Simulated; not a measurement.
## Zr2Ga: what symmetry allows forces and stress to be

```
CELL_PARAMETERS angstrom
-3.44087 3.44087 2.54424
3.44087 -3.44087 2.54424
3.44087 3.44087 -2.54424
ATOMIC_POSITIONS crystal
Zr 0.13493 0.63493 0.76987
Zr 0.63493 0.86507 0.50000
Zr 0.86507 0.36507 0.23013
Zr 0.36507 0.13493 0.50000
Ga 0.75000 0.75000 0.00000
Ga 0.25000 0.25000 0.00000
```

Computed with an electronic-structure code, DFT PBE, scalar-relativistic, plane waves, PAW.

Settings: cutoff 420 eV, Γ-centred mesh 8×8×8 on the computed 6-atom cell, Gaussian smearing of 0.10 eV; no spin polarisation.

This distorted cell has space group I4/mcm, with 16 operations.

Problem. Without a calculation: in which directions can each atom feel a force?

Solution. A force must be left unchanged by every operation that keeps its atom in place, so it lies in the space that those operations leave fixed. Atoms that the group maps onto each other feel forces of one size.
```json
{"atom": "Zr1", "site symmetry": "m.2m", "operations at the site": "4", "equivalent to atom": "1", "allowed force (Cartesian)": "along (0.71, 0.71, 0.00)"}
{"atom": "Zr2", "site symmetry": "m.2m", "operations at the site": "4", "equivalent to atom": "1", "allowed force (Cartesian)": "along (0.71, -0.71, 0.00)"}
{"atom": "Zr3", "site symmetry": "m.2m", "operations at the site": "4", "equivalent to atom": "1", "allowed force (Cartesian)": "along (0.71, 0.71, 0.00)"}
{"atom": "Zr4", "site symmetry": "m.2m", "operations at the site": "4", "equivalent to atom": "1", "allowed force (Cartesian)": "along (0.71, -0.71, 0.00)"}
{"atom": "Ga5", "site symmetry": "422", "operations at the site": "8", "equivalent to atom": "5", "allowed force (Cartesian)": "none"}
{"atom": "Ga6", "site symmetry": "422", "operations at the site": "8", "equivalent to atom": "5", "allowed force (Cartesian)": "none"}
```

That leaves 1 independent force component of 18. A relaxation in this cell that keeps the symmetry moves the atoms in these directions alone.

Problem. And the stress tensor?

Solution. It must be invariant under the point group, which leaves 2 independent components: yz, xz, xy vanish; xx = yy.

Problem. Do the computed values obey this?

Solution. Yes. Forces (eV/Å):
```
Zr1  1.824  1.824  0.000
Zr2 -1.824  1.824  0.000
Zr3 -1.824 -1.824  0.000
Zr4  1.824 -1.824  0.000
Ga5  0.000  0.000  0.000
Ga6  0.000  0.000  0.000
```

Stress (GPa, compression positive, xx yy zz yz xz xy): 1.15 1.15 8.95 0.00 0.00 0.00. The program imposes the same operations on density, forces and stress, so this confirms the analysis and is no independent test of the calculation.

The PBE single point behind this (6 atoms in its input) took 14 s (wall time) on one thread (processor not recorded). Command: `dft run input.yaml --threads 1 --pin off --max-ram 1331MiB --backend cpu --events-out ev --progress --plain --runs-dir out`. The program was a development build.
